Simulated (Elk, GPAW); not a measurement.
## The bulk modulus of CdTe

```yaml
crystal:
  lattice:
    - [0.00000, 3.20500, 3.20500]
    - [3.20500, 0.00000, 3.20500]
    - [3.20500, 3.20500, 0.00000]
  atoms:
    - { symbol: Te, position: [0.75000, 0.75000, 0.75000] }
    - { symbol: Cd, position: [0.00000, 0.00000, 0.00000] }
```

```csv
rung,level,program and potentials,cutoff (eV),k mesh,smearing,core time,chip,bulk modulus (GPa),miss,notes
GGA + dispersion,PBE+D3(BJ),"GPAW, GPAW PAW data sets (gpaw-data 1.2.1)",600,6 × 6 × 6,fermi-dirac 0.05,73 s,Arm Neoverse V2,(a),?,-
GGA + dispersion,revPBE+D3(zero damping),"GPAW, the program's PAW data sets (release 1.2.1) made for this functional",600,6 × 6 × 6,fermi-dirac 0.05,75 s,Arm Neoverse V2,39.1,-6.9 %,-
GGA + dispersion,BP86+D4,"GPAW, PAW data sets generated for this functional",600,6 × 6 × 6,fermi-dirac 0.05,78 s,Arm Neoverse V2,45.1,+7.4 %,-
LDA,LDA,"GPAW, the program's PAW data sets (release 1.2.1) made for this functional",600,6 × 6 × 6,fermi-dirac 0.05,87 s,Arm Neoverse V1,46.8,+11.4 %,-
GGA + dispersion,BLYP+D3(BJ),"GPAW, PAW data sets generated for this functional",600,6 × 6 × 6,fermi-dirac 0.05,93 s,Arm Neoverse V1,40.5,-3.6 %,-
GGA + dispersion,OLYP+D3(BJ),"GPAW, PAW data sets generated for this functional",600,6 × 6 × 6,fermi-dirac 0.05,99 s,Arm Neoverse V1,41.8,-0.5 %,-
GGA,PBEsol,"Elk, all-electron APW+lo, large basis",-,7 × 7 × 7,fermi-dirac 0.05,-,Arm Neoverse V1,40.9,-2.6 %,-
```

Times are single runs on shared hosts and different chips, so they are rough; meshes, cutoffs and the tasks' sizes weigh on the time. Task: equation of state. All rows: no spin polarisation. Smearing widths are in eV. The cell comes from a database and isn't always the measured one. Meshes differ between rows, which moves values too. Meshes are those of the run's cell of 2 atoms unless a note names another. Misses use the values as printed. Runs on faulty files, with rough fits or with known faults for this quantity aren't shown. No row holds spin-orbit coupling.

Measured: 42 GPa (arxiv:2306.14539). The runs are for a static lattice.

Estimate the value left out from the other rows.

(a) 40.6 GPa, miss -3.3 %.
